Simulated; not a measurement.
MnGe:

```xyz
8
Lattice="4.7250 0.0000 0.0000 0.0000 4.7250 0.0000 0.0000 0.0000 4.7250" Properties=species:S:1:pos:R:3 pbc="T T T"
Ge    0.7448    0.7448    0.7448
Ge    3.1073    1.6177    3.9802
Ge    3.9802    3.1073    1.6177
Ge    1.6177    3.9802    3.1073
Mn    4.0771    4.0771    4.0771
Mn    1.7146    3.0104    0.6479
Mn    0.6479    1.7146    3.0104
Mn    3.0104    0.6479    1.7146
```

The cell is a database's computed one.

Base run:

| Property | Result |
| --- | --- |
| Program | unnamed code |
| Functional | PBEsol |
| Potentials or basis | built-in PAW |
| Cutoff | 420 eV (not typed: the program's choice for these potentials) |
| k mesh | 5 × 5 × 5 |
| Occupations | fermi-dirac, width 0.05 eV |
| Spin | collinear spin, ferromagnetic start |
| Starting moments | [0.0, 0.0, 0.0, 0.0, 3.0, 3.0, 3.0, 3.0] μB |
| Fixed moment | 12 μB |

Its results: pressure 11.2 GPa; site moments Ge -0.02; Mn +2.85 μB; largest force 0.516 eV/Å.

After a change of settings the same cell gave: pressure -3.6 GPa; site moments Ge -0.09; Mn +2.07 μB; largest force 0.070 eV/Å. Which change was it?
A. fixed moment from 12 μB to 16 μB; moments at the start from [0.0, 0.0, 0.0, 0.0, 3.0, 3.0, 3.0, 3.0] to [0.0, 0.0, 0.0, 0.0, 4.0, 4.0, 4.0, 4.0]
B. fixed moment from 12 μB to 8 μB; moments at the start from [0.0, 0.0, 0.0, 0.0, 3.0, 3.0, 3.0, 3.0] to [0.0, 0.0, 0.0, 0.0, 2.0, 2.0, 2.0, 2.0]
C. fixed moment from 12 μB to 4 μB; moments at the start from [0.0, 0.0, 0.0, 0.0, 3.0, 3.0, 3.0, 3.0] to [0.0, 0.0, 0.0, 0.0, 1.0, 1.0, 1.0, 1.0]
D. fixed moment from 12 μB to 32 μB; moments at the start from [0.0, 0.0, 0.0, 0.0, 3.0, 3.0, 3.0, 3.0] to [0.0, 0.0, 0.0, 0.0, 8.0, 8.0, 8.0, 8.0]

B.

Caveats: the total moment is fixed, so each spin has its own Fermi level; the PAW data sets come from PBE, with cores solved anew for the run's functional, which leaves a small shift of forces and pressure; the thresholds are loose for stress.

Timing: 7 timed runs behind this (PBEsol single point; inputs of 8 atoms) took 2.5 to 4.2 s of wall time each (median 3.1 s), on 4 threads of Intel Xeon 6975P-C (Granite Rapids). Launch command: `dft run input.yaml --threads 4 --pin off --max-ram 11264MiB --backend cpu --events-out ev --progress --plain --runs-dir out`. The hosts were shared with other jobs. The program was a development build.
